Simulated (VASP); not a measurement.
Write the native input for VASP 6.6.1 that does the following.

| Property | Result |
| --- | --- |
| Task | single point |
| Functional | PBE |
| Potentials or basis | VASP PAW PBE potentials, release 64 (La, As) |
| Cutoff | 520 eV |
| k mesh | 7 × 7 × 8 |
| Occupations | fermi-dirac, width 0.05 eV |
| Spin | no spin polarisation |
| Further INCAR settings | ALGO = Normal; EDIFF = 1e-07; NBANDS = 15 |

The structure of LaAs lies in POSCAR:

```
LaAs
1.0
    3.9011810000      0.0000000000      0.0000000000
    0.0000000000      3.9011810000      0.0000000000
    0.0000000000      0.0000000000      3.3887170000
La As
1 1
Direct
    0.0000000000      0.0000000000      0.0000000000
    0.5000000000      0.5000000000      0.5000000000
```

The cell comes from a database or a generator and needn't be the stable form of this composition.

These files were run (other wordings do the same):

INCAR

```
SYSTEM = LaAs
PREC = Accurate
ENCUT = 520
EDIFF = 1E-7
ISMEAR = -1
SIGMA = 0.05
LREAL = .FALSE.
LASPH = .TRUE.
NELM = 100
ALGO = Normal
ISIF = 2
LWAVE = .FALSE.
LCHARG = .FALSE.
GGA = PE
NBANDS = 15
```

KPOINTS

```
regular mesh
0
G
  7 7 8
  0 0 0
```

Potentials or basis: VASP PAW PBE potentials, release 64 (La, As).

The run is started by

```bash
$ cat potpaw_PBE.64/La/POTCAR potpaw_PBE.64/As/POTCAR > POTCAR
$ mpirun -np 1 vasp_std > vasp.out
```

It gave:

```
Pressure               : 0.0 GPa
Band gap on the k mesh : none (metal or under the smearing width)
```

Run time: 22 s on 1 thread of Intel(R) Xeon(R) 6975P-C (Granite Rapids), on a shared host, peak memory 0.2 GiB.
